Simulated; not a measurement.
InP under changes of volume

One of the cells (25.728 Å³/atom); the others are scaled copies at fixed shape and fractional positions:

```
In P
1.0
     4.16811    0.00000    0.00000
    -2.08406    3.60969    0.00000
     0.00000    0.00000    6.83999
In P
2 2
Direct
  0.33333 0.66667 0.00020
  0.66667 0.33333 0.50020
  0.33333 0.66667 0.37480
  0.66667 0.33333 0.87480
```

Measurements of this composition are mostly on another form, of space group No. 216.

| Item | Value |
| --- | --- |
| Program | unnamed code |
| Functional | LDA |
| Potentials or basis | built-in PAW |
| Cutoff | 420 eV (not typed: the program's choice for these potentials) |
| k mesh | 7 × 7 × 4 |
| Occupations | fermi-dirac, width 0.05 eV |
| Spin | no spin polarisation |

```csv
volume (Å³/atom),energy over the lowest point (meV/atom),pressure (GPa),gap on the mesh (eV),largest force (eV/Å)
24.184,2.59,1.6,0.77,0.010
24.699,0.00,0.0,0.65,0.005
25.213,2.19,-1.4,0.53,0.000
25.728,8.62,-2.6,0.42,0.005
26.242,18.84,-3.7,0.31,0.009
26.757,?,?,?,?
27.272,48.90,-5.5,0.10,0.015
```

**Question.** What does the run at 26.757 Å³/atom give?

**Answer.** Energy over the lowest point 32.40 meV/atom; pressure -4.7 GPa; gap on the mesh 0.20 eV; largest force 0.012 eV/Å.

Worked out: A Birch-Murnaghan fit of order 3 (a polynomial in V^(-2/3)) to the other rows has its minimum at 24.71 Å³/atom with B0 = V·E''(V) = 71 GPa and B' = 4.8 at fixed shape and positions, which overstates the stiffness. It gives 32.38 meV/atom at 26.757 Å³/atom, against the run's 32.40, and -dE/dV = -4.7 GPa, against -4.7. A straight line through the other rows of the gap, of slope -5.57 eV per unit of ln V (its deformation potential), gives 0.20 eV, against the run's 0.20.

Energies are extrapolated to zero smearing.

Caveats: odd divisions of the mesh miss points on the zone boundary, where band edges often lie, so the gap on the mesh can be too wide; spin-orbit coupling is left out, which moves the levels of the heavy elements; the PAW data sets come from PBE, with cores solved anew for the run's functional, which leaves a small shift of forces and pressure.

Time and hardware: 7 timed runs behind this (LDA single point; inputs of 4 atoms) took 3.2 to 4.9 s of wall time each (median 3.8 s), on one thread of Intel Xeon at 2.3 GHz. Launch command: `dft run input.yaml --threads 1 --pin off --max-ram 3584MiB --backend cpu --events-out ev --progress --plain --runs-dir out`. The hosts were shared, so the times are rough. The program was a development build.
